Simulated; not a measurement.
# Vibrational response of Zr₂AlN

Theory: DFT PBE, scalar-relativistic, plane waves, PAW. Plane waves to 420 eV; Γ-centred k mesh 12×12×4; Fermi-Dirac smearing of 0.15 eV. No spin polarisation. Phonons by linear response, acoustic sum rule imposed.

Equilibrium structure at this level:
```
CELL_PARAMETERS angstrom
3.25234 0.00000 0.00000
-1.62617 2.81661 0.00000
0.00000 0.00000 14.42495
ATOMIC_POSITIONS crystal
Zr 0.66667 0.33333 0.58841
Zr 0.33333 0.66667 0.08841
Zr 0.33333 0.66667 0.41159
Zr 0.66667 0.33333 0.91159
Al 0.66667 0.33333 0.25000
Al 0.33333 0.66667 0.75000
N 0.00000 0.00000 0.50000
N 0.00000 0.00000 0.00000
```

It was relaxed at this level from a Materials Project cell. In a metal, frequencies depend on the k mesh and the smearing, soft modes most.

(1) Is this structure stable against zone-centre distortions?

(2) List the optical modes at Γ (i marks imaginary ones).

## Answers

(1) Yes, at Γ: no optical mode is imaginary. Strains and other wave vectors aren't tested by this run.

(2)
```csv
frequency (THz),degeneracy
2.22,2
3.38,1
3.77,2
4.55,2
5.13,2
5.31,2
5.97,1
7.33,1
9.65,1
9.67,1
13.72,1
13.81,1
15.17,2
15.18,2
```

Cost: a run of the PBE phonon calculation behind this took 4.1 min on one thread of AMD EPYC 9R45 (Zen 5), with a peak memory of 1.6 GiB. Command: `dft run input.yaml --threads 1 --pin off --max-ram 2560MiB --backend cpu --events-out ev --progress --plain --runs-dir out`. The host was shared with other jobs. The program was a development build.
